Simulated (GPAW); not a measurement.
Runs of GPAW 26.7.0 on Ga. Symmetry: P2_1/m, No. 11, monoclinic system. Conventional cell: a = 2.778 Å, b = 3.282 Å, c = 4.210 Å, α = 90.00°, β = 108.61°, γ = 90.00°. Ga (site symmetry m) is surrounded by 8 Ga at 2.71 to 2.84 Å. This isn't the form of Ga at room conditions, which is orthorhombic.

```tsv
task	level	potentials or basis	cell	k mesh	optimizer	fmax	max steps	convergence	band path	gap on the mesh (eV)	pressure (GPa)	relaxed volume (Å³/atom)	largest force (eV/Å)
relaxation of cell and atoms	PBEsol	PAW data sets generated in the run's folder for this functional, pw	relaxed	9 × 7 × 6	BFGS	0.02 eV/Å	60	density=1e-05 forces=0.0001	-	none	0.0	18.23	0.01
band structure	LDA	the program's PAW data sets (release 1.2.1) made for this functional, pw	as given	8 × 7 × 6	-	-	-	-	GYHCEM1AXH1,MDZ,YD	-	-2.0	-	(b)
relaxation of cell and atoms	PBEsol+D4	PAW data sets generated in the run's folder for this functional, pw	relaxed	9 × 7 × 6	BFGS	0.02 eV/Å	60	density=1e-05 forces=0.0001	-	none	0.1	17.53	0.01
relaxation of cell and atoms	PBEsol+D3(BJ)	PAW data sets generated in the run's folder for this functional, pw	relaxed	9 × 7 × 6	BFGS	0.02 eV/Å	60	density=1e-05 forces=0.0001	-	none	0.0	17.43	0.02
single point	PBEsol	PAW data sets generated in the run's folder for this functional, pw	as given	10 × 8 × 7	-	-	-	-	-	none	(a)	-	0.08
```

Alike in all rows: no spin polarisation; cutoff (eV) 600; smearing fermi-dirac 0.05 eV.

Task: Fill in the values left out.

Result: (a) -0.1; (b) 0.10.

Caveats: the real-space grid changes only in steps as the cell moves (some runs); pairwise dispersion overbinds metals, which lowers pressure and volume (some runs).

A k mesh can miss the band edges, and the runs leave out spin-orbit coupling on Ga.

A gap of «none» marks a metal or a gap under the smearing width.

Not every run made on this cell is shown here.

Wall-clock times with 2 atoms in the input: LDA band structure, 24 s; PBEsol single point, 35 s; PBEsol+D4 cell relaxation, 2 min; PBEsol cell relaxation, 2 min; PBEsol+D3(BJ) cell relaxation, 2.6 min. They ran on one thread of Arm Neoverse V2. This isn't a like-for-like benchmark. The hosts were shared, so the times are rough.
